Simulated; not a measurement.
C2H5OH on the (001) surface of Ta2C, space group P-3m1 (No. 164) (top face towards +c; held atoms: 1, 2, 3, 4, 5, 6, 7, 8, 9, 10, 11, 12), one molecule per 33.2 Å². Starting structure (flat, lowest atom H over a top Ta site; the molecule's atoms stand last):

```yaml
crystal:
  lattice:
    - [6.19516, 0.00000, 0.00000]
    - [-3.09758, 5.36517, 0.00000]
    - [0.00000, 0.00000, 27.51308]
  atoms:
    - { symbol: Ta, position: [0.33333, 0.16667, 0.29077] }
    - { symbol: Ta, position: [0.33333, 0.66667, 0.29077] }
    - { symbol: Ta, position: [0.83333, 0.16667, 0.29077] }
    - { symbol: Ta, position: [0.83333, 0.66667, 0.29077] }
    - { symbol: C, position: [0.00000, 0.00000, 0.33624] }
    - { symbol: C, position: [0.00000, 0.50000, 0.33624] }
    - { symbol: C, position: [0.50000, 0.00000, 0.33624] }
    - { symbol: C, position: [0.50000, 0.50000, 0.33624] }
    - { symbol: Ta, position: [0.16667, 0.33333, 0.38170] }
    - { symbol: Ta, position: [0.16667, 0.83333, 0.38170] }
    - { symbol: Ta, position: [0.66667, 0.33333, 0.38170] }
    - { symbol: Ta, position: [0.66667, 0.83333, 0.38170] }
    - { symbol: Ta, position: [0.33333, 0.16667, 0.47152] }
    - { symbol: Ta, position: [0.33333, 0.66667, 0.47152] }
    - { symbol: Ta, position: [0.83333, 0.16667, 0.47152] }
    - { symbol: Ta, position: [0.83333, 0.66667, 0.47152] }
    - { symbol: C, position: [0.00000, 0.00000, 0.51675] }
    - { symbol: C, position: [0.00000, 0.50000, 0.51675] }
    - { symbol: C, position: [0.50000, 0.00000, 0.51675] }
    - { symbol: C, position: [0.50000, 0.50000, 0.51675] }
    - { symbol: Ta, position: [0.16667, 0.33333, 0.56076] }
    - { symbol: Ta, position: [0.16667, 0.83333, 0.56076] }
    - { symbol: Ta, position: [0.66667, 0.33333, 0.56076] }
    - { symbol: Ta, position: [0.66667, 0.83333, 0.56076] }
    - { symbol: C, position: [0.01795, 0.05140, 0.69047] }
    - { symbol: C, position: [0.73461, 0.89280, 0.69017] }
    - { symbol: O, position: [0.62809, 0.02591, 0.71022] }
    - { symbol: H, position: [0.10026, 0.94216, 0.67549] }
    - { symbol: H, position: [0.08606, 0.10855, 0.72824] }
    - { symbol: H, position: [0.07885, 0.22048, 0.66780] }
    - { symbol: H, position: [0.66667, 0.83333, 0.65235] }
    - { symbol: H, position: [0.67745, 0.72275, 0.71230] }
    - { symbol: H, position: [0.63963, 0.14582, 0.68499] }
```

Theory: DFT PBE+D3(BJ), scalar-relativistic, plane waves, PAW. Settings: cutoff 420 eV, Γ-centred mesh 4×4×1 on the computed 33-atom cell, Gaussian smearing of 0.10 eV; no spin polarisation. The cell repeats along c with a dipole correction in the vacuum.

E_ads is per molecule, from the clean relaxed slab and the free relaxed molecule; negative means bound; no zero-point or thermal terms, forces under 0.04 eV/Å, and the free molecule is spin-polarised where open-shell. Heights count from the highest slab atom.

(1) How strongly does it adsorb?

(2) Does the molecule survive, and how close does it come to the surface?

(3) How do the dipole along +c and the top face's work function change?

Each end is the local minimum that its start leads to.

## Answers

(1) -1.14 eV.

(2) It stays whole. Its lowest atom lies 2.11 Å over the highest slab atom; shortest contacts O–Ta 2.27 Å, H–Ta 2.47 Å.

(3) The dipole changes by +0.333 e·Å a cell, the work function by -1.80 eV.

Wall time of the runs, where recorded: PBE+D3(BJ) cell relaxation (3 atoms), 17 s; PBE+D3(BJ) single point (3 runs, 9 to 33 atoms), 4.8 to 47 s each; PBE+D3(BJ) relaxation (4 runs, 9 to 33 atoms), 35 s to 49 min each. They ran on 4 threads of AMD EPYC 7R43 (Zen 3) or Arm Neoverse V2. Launch command of the longest: `dft run input.yaml --threads 4 --pin off --max-ram 10240MiB --backend cpu --events-out ev --progress --plain --runs-dir out`. This isn't a like-for-like benchmark. The hosts were shared, so the times are rough. The program was a development build.
